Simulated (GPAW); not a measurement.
# ZnO (zincite) (P6_3mc) in GPAW: relaxation of cell and atoms with PBEint

Aim: the relaxation of cell and atoms of ZnO (zincite) with PBEint.

Program: GPAW 26.7.0. These are calculated values, not measurements. Logs are shortened: lines on timing, memory, paths and dates and some standing lists are left out, and cuts for length are marked. The log counts tension as positive stress, the text compression.

**1. Starting point**

It takes space group P6_3mc (No. 186, hexagonal). Conventional cell: a = 3.249 Å, b = 3.249 Å, c = 5.206 Å, α = 90.00°, β = 90.00°, γ = 120.00°. Zn (site symmetry 3m) is surrounded by 4 O at 1.97 to 1.98 Å. O (site symmetry 3m) is surrounded by 4 Zn at 1.97 to 1.98 Å.

**2. Relaxation of cell and atoms, PBEint**

run.py reads:

```python
from ase.filters import FrechetCellFilter
from ase.io import read, write
from ase.optimize import LBFGS
from gpaw import GPAW, PW, setup_paths

setup_paths.insert(0, '.')

atoms = read('ZnO.cif')

calc = GPAW(mode=PW(800),
            xc='GGA_X_PBEINT+GGA_C_PBEINT',
            kpts={'size': (6, 6, 3), 'gamma': True},
            occupations={'name': 'fermi-dirac', 'width': 0.05},
            nbands=31,
            convergence={'density': 1e-06, 'energy': 1e-06, 'eigenstates': 1e-10},
            maxiter=150,
            txt='gpaw.txt')
atoms.calc = calc
opt = LBFGS(FrechetCellFilter(atoms), trajectory='relax.traj', logfile='-')
done = opt.run(fmax=0.05, steps=40)
calc.write('gs.gpw')
write('result.traj', atoms)
print('Converged:', done)
print('Cell:', atoms.cell.cellpar().round(4))
print('Volume:', round(atoms.get_volume(), 4))
print(atoms.get_scaled_positions().round(5))
```

ZnO.cif reads:

```cif
data_ZnO
_cell_length_a 3.24930800
_cell_length_b 3.24930800
_cell_length_c 5.20570900
_cell_angle_alpha 90.00000000
_cell_angle_beta 90.00000000
_cell_angle_gamma 120.00000000
_space_group_name_H-M_alt 'P1'
_space_group_name_Hall 'P 1'
_space_group_IT_number 1
loop_
_space_group_symop_operation_xyz
'x,y,z'
loop_
_atom_site_label
_atom_site_type_symbol
_atom_site_symmetry_multiplicity
_atom_site_Wyckoff_symbol
_atom_site_fract_x
_atom_site_fract_y
_atom_site_fract_z
_atom_site_occupancy
Zn1 Zn 1 a 0.6666666667 0.3333333333 0.0000000000 1
Zn2 Zn 1 a 0.3333333333 0.6666666667 0.5000000000 1
O1 O 1 a 0.3333333333 0.6666666667 0.8790100000 1
O2 O 1 a 0.6666666667 0.3333333333 0.3790100000 1
```

Potentials or basis: PAW data sets generated in the run's folder for this functional, pw.

The run is started by

```bash
> gpaw-setup -f GGA_X_PBEINT+GGA_C_PBEINT O Zn
> OMP_NUM_THREADS=1 python run.py
```

gpaw.txt:

```text
__  _  _
 | _ |_)|_||  |
 |__||  | ||/\| - 26.7.0

Input parameters:
  mode=PW(ecut=800.0),
  convergence={'density': 1e-06, 'energy': 1e-06, 'eigenstates': 1e-10},
  kpts=MonkhorstPack(size=(6, 6, 3), gamma=True),
  maxiter=150,
  nbands=31,
  occupations=Occupations(name='fermi-dirac', width=0.05),
  xc=XC(name='GGA_X_PBEINT+GGA_C_PBEINT')

Diagonalizing LCAO Hamiltonian
Converting LCAO to pw mode

        O

        Zn

           O

           Zn

Atoms  # Å, Bohr magnetons
|   | symbol |         x |        y |        z |    initial magnetic moments |
|---|--------|-----------|----------|----------|-----------------------------|
| 0 |     Zn |  1.624654 | 0.937994 | 0.000000 | ( 0.0000,  0.0000,  0.0000) |
| 1 |     Zn | -0.000000 | 1.875989 | 2.602854 | ( 0.0000,  0.0000,  0.0000) |
| 2 |      O | -0.000000 | 1.875989 | 4.575870 | ( 0.0000,  0.0000,  0.0000) |
| 3 |      O |  1.624654 | 0.937994 | 1.973016 | ( 0.0000,  0.0000,  0.0000) |

Unit cell  # Å
| periodic |         x |        y |        z |  lengths |     angles |
|----------|-----------|----------|----------|----------|------------|
|      yes |  3.249308 | 0.000000 | 0.000000 | 3.249308 |  90.000000 |
|      yes | -1.624654 | 2.813983 | 0.000000 | 3.249308 |  90.000000 |
|      yes |  0.000000 | 0.000000 | 5.205709 | 5.205709 | 120.000000 |

Number of symmetries: 6
Symmetry operations  # r_c * U_cc + t_c -> r_c
|   | kind |            matrix            |
|---|------|------------------------------|
| 0 |  σ   |  1, 1, 0,  0,-1, 0,  0, 0, 1 |
| 1 |  E   |  1, 0, 0,  0, 1, 0,  0, 0, 1 |
| 2 |  C3  |  0, 1, 0, -1,-1, 0,  0, 0, 1 |
| 3 |  σ   |  0,-1, 0, -1, 0, 0,  0, 0, 1 |
| 4 |  σ   | -1, 0, 0,  1, 1, 0,  0, 0, 1 |
| 5 |  C3  | -1,-1, 0,  1, 0, 0,  0, 0, 1 |

BZ-sampling:
  Number of BZ points: 108
  Number of IBZ points: 17
[... 191 lines left out ...]
Stress tensor  # eV/Ang^3
|         x |         y |         z |
|-----------|-----------|-----------|
| -0.006338 |  0.000000 |  0.000000 |
|  0.000000 | -0.006338 | -0.000000 |
|  0.000000 | -0.000000 | -0.016196 |

Forces  # eV/Ang
|        x |        y |        z |
|----------|----------|----------|
| -0.00000 |  0.00000 | -0.06994 |  # Zn   0
|  0.00000 | -0.00000 | -0.07019 |  # Zn   1
| -0.00000 |  0.00000 |  0.07004 |  # O    2
|  0.00000 |  0.00000 |  0.07013 |  # O    3

Interpolating wave functions to new cell

        O

        Zn

           O

           Zn

Atoms  # Å, Bohr magnetons
|   | symbol |         x |        y |         z |    initial magnetic moments |
|---|--------|-----------|----------|-----------|-----------------------------|
| 0 |     Zn |  1.625092 | 0.938247 | -0.001000 | ( 0.0000,  0.0000,  0.0000) |
| 1 |     Zn | -0.000000 | 1.876494 |  2.603643 | ( 0.0000,  0.0000,  0.0000) |
| 2 |      O | -0.000000 | 1.876494 |  4.580022 | ( 0.0000,  0.0000,  0.0000) |
| 3 |      O |  1.625092 | 0.938247 |  1.975377 | ( 0.0000,  0.0000,  0.0000) |

Unit cell  # Å
| periodic |         x |         y |         z |  lengths |     angles |
|----------|-----------|-----------|-----------|----------|------------|
|      yes |  3.250183 | -0.000000 | -0.000000 | 3.250183 |  90.000000 |
|      yes | -1.625092 |  2.814741 |  0.000000 | 3.250183 |  90.000000 |
|      yes | -0.000000 |  0.000000 |  5.209293 | 5.209293 | 120.000000 |

Number of symmetries: 6
Symmetry operations  # r_c * U_cc + t_c -> r_c
|   | kind |            matrix            |
|---|------|------------------------------|
| 0 |  σ   |  1, 1, 0,  0,-1, 0,  0, 0, 1 |
| 1 |  E   |  1, 0, 0,  0, 1, 0,  0, 0, 1 |
| 2 |  C3  |  0, 1, 0, -1,-1, 0,  0, 0, 1 |
| 3 |  σ   |  0,-1, 0, -1, 0, 0,  0, 0, 1 |
| 4 |  σ   | -1, 0, 0,  1, 1, 0,  0, 0, 1 |
| 5 |  C3  | -1,-1, 0,  1, 0, 0,  0, 0, 1 |

BZ-sampling:
  Number of BZ points: 108
  Number of IBZ points: 17
[... 188 lines left out ...]
Stress tensor  # eV/Ang^3
|         x |         y |         z |
|-----------|-----------|-----------|
| -0.005811 |  0.000000 |  0.000000 |
|  0.000000 | -0.005811 |  0.000000 |
|  0.000000 |  0.000000 | -0.013847 |

Forces  # eV/Ang
|        x |        y |        z |
|----------|----------|----------|
| -0.00000 | -0.00000 | -0.05187 |  # Zn   0
|  0.00000 |  0.00000 | -0.05208 |  # Zn   1
|  0.00000 |  0.00000 |  0.05191 |  # O    2
|  0.00000 |  0.00000 |  0.05200 |  # O    3

Interpolating wave functions to new cell

        O

        Zn

           O

           Zn

Atoms  # Å, Bohr magnetons
|   | symbol |         x |        y |         z |    initial magnetic moments |
|---|--------|-----------|----------|-----------|-----------------------------|
| 0 |     Zn |  1.627569 | 0.939677 | -0.005617 | ( 0.0000,  0.0000,  0.0000) |
| 1 |     Zn | -0.000000 | 1.879354 |  2.608494 | ( 0.0000,  0.0000,  0.0000) |
| 2 |      O | -0.000000 | 1.879354 |  4.601322 | ( 0.0000,  0.0000,  0.0000) |
| 3 |      O |  1.627569 | 0.939677 |  1.987198 | ( 0.0000,  0.0000,  0.0000) |

Unit cell  # Å
| periodic |         x |         y |         z |  lengths |     angles |
|----------|-----------|-----------|-----------|----------|------------|
|      yes |  3.255137 | -0.000000 | -0.000000 | 3.255137 |  90.000000 |
|      yes | -1.627569 |  2.819032 | -0.000000 | 3.255137 |  90.000000 |
|      yes | -0.000000 |  0.000000 |  5.228268 | 5.228268 | 120.000000 |

Number of symmetries: 6
Symmetry operations  # r_c * U_cc + t_c -> r_c
|   | kind |            matrix            |
|---|------|------------------------------|
| 0 |  σ   |  1, 1, 0,  0,-1, 0,  0, 0, 1 |
| 1 |  E   |  1, 0, 0,  0, 1, 0,  0, 0, 1 |
| 2 |  C3  |  0, 1, 0, -1,-1, 0,  0, 0, 1 |
| 3 |  σ   |  0,-1, 0, -1, 0, 0,  0, 0, 1 |
| 4 |  σ   | -1, 0, 0,  1, 1, 0,  0, 0, 1 |
| 5 |  C3  | -1,-1, 0,  1, 0, 0,  0, 0, 1 |

BZ-sampling:
  Number of BZ points: 108
  Number of IBZ points: 17
[... 128 lines left out ...]
SCF iterations
|iter     | |      energy | eigst |  dens |
|---------|-|-------------|-------|-------|
|iter:   1| |  -19.209062 | -1.24 |       |
|iter:   2| |  -19.204908 | -3.06 | -2.15 |
|iter:   3| |  -19.185617 | -2.99 | -2.20 |
|iter:   4| |  -19.185098 | -4.34 | -2.87 |
|iter:   5| |  -19.185099 | -5.72 | -3.48 |
|iter:   6| |  -19.185100c| -6.69 | -3.96 |
|iter:   7| |  -19.185100c| -7.71 | -4.64 |
|iter:   8| |  -19.185100c| -8.49 | -5.05 |
|iter:   9| |  -19.185100c| -9.07 | -5.42 |
|iter:  10| |  -19.185100c|-10.30c| -5.95 |
|iter:  11| |  -19.185100c|-10.13c| -6.22c|

Converged in 11 steps
Energy contributions relative to reference atoms: (reference = -101718.466356)

Energy contributions:
  Kinetic:          36.811544
  Coulomb:         -32.567768
  Zero:              0.417078
  External:          0.000000
  Xc:              -23.845944
  Entropy:          -0.000020
  Spinorbit:         0.000000
  ----------------------------
  Free energy:     -19.185110
  Extrapolated:    -19.185100

dipole moment: (0.000002, -0.000000, 11.133314)  # |e|*Ang
[... 31 lines left out ...]
Stress tensor  # eV/Ang^3
|         x |         y |         z |
|-----------|-----------|-----------|
| -0.002595 | -0.000000 |  0.000000 |
| -0.000000 | -0.002595 |  0.000000 |
|  0.000000 |  0.000000 | -0.002550 |

Forces  # eV/Ang
|        x |        y |        z |
|----------|----------|----------|
|  0.00000 |  0.00000 |  0.02725 |  # Zn   0
| -0.00000 |  0.00000 |  0.02729 |  # Zn   1
|  0.00000 | -0.00000 | -0.02726 |  # O    2
|  0.00000 |  0.00000 | -0.02717 |  # O    3

# Writing to gs.gpw (mode='')
```

stdout:

```text
Step          Energy          fmax
LBFGS:    0      -19.181713        0.192721
LBFGS:    1      -19.182621        0.164975
LBFGS:    2      -19.185110        0.031123
Converged: True
Cell: [  3.2551   3.2551   5.2283  90.      90.     120.    ]
Volume: 47.9763
[[0.66667 0.33333 0.99893]
 [0.33333 0.66667 0.49892]
 [0.33333 0.66667 0.88009]
 [0.66667 0.33333 0.38009]]
```

Wall time 34 s (1 thread of AMD EPYC 9R45 (Zen 5), shared host); peak memory 0.23 GiB.

What came out:

```yaml
Free_energy: -19.1851 eV
Relaxed_volume: 11.99 Å³/atom
Relaxed_cell: a = 3.255 Å, b = 3.255 Å, c = 5.228 Å, α = 90.00°, β = 90.00°, γ = 120.00°
Space_group_after_relaxing_to_0.05_Å: P6_3mc (No. 186)
Energy_gained_by_relaxing: 0.8 meV/atom
Ionic_steps: 3
Pressure_after_relaxing: 0.4 GPa
Largest_force_after_relaxing: 0.027 eV/Å
Band_gap_on_the_k_mesh: 0.71 eV, direct
```

Forces on the atoms (eV/Å):
```
Zn   0.000  0.000  0.027
Zn   0.000  0.000  0.027
O    0.000  0.000 -0.027
O    0.000  0.000 -0.027
```

The path:
| step | energy change (eV) | largest force (eV/Å) | pressure (GPa) | volume (Å³) |
| --- | --- | --- | --- | --- |
| 1 | 0.0000 | 0.0702 | 1.54 | 47.60 |
| 2 | -0.0009 | 0.0521 | 1.36 | 47.66 |
| 3 | -0.0034 | 0.0273 | 0.41 | 47.98 |

Final structure:
```
Zn O
1.0
     3.25514    0.00000    0.00000
    -1.62757    2.81903    0.00000
     0.00000    0.00000    5.22827
Zn O
2 2
Direct
  0.66667 0.33333 0.99893
  0.33333 0.66667 0.49892
  0.33333 0.66667 0.88009
  0.66667 0.33333 0.38009
```

Levels at points of the mesh, in eV from the valence-band top:
```tsv
k point	band 16	band 17	band 18	band 19	band 20	band 21
(0.00, 0.00, 0.00)	-0.09	0.00	0.00	0.71	5.12	8.12
(0.50, 0.50, 0.00)	-2.26	-1.28	-0.85	5.69	6.75	7.49
```

Caveat: the k mesh is coarse; the real-space grid changes only in steps as the cell moves.
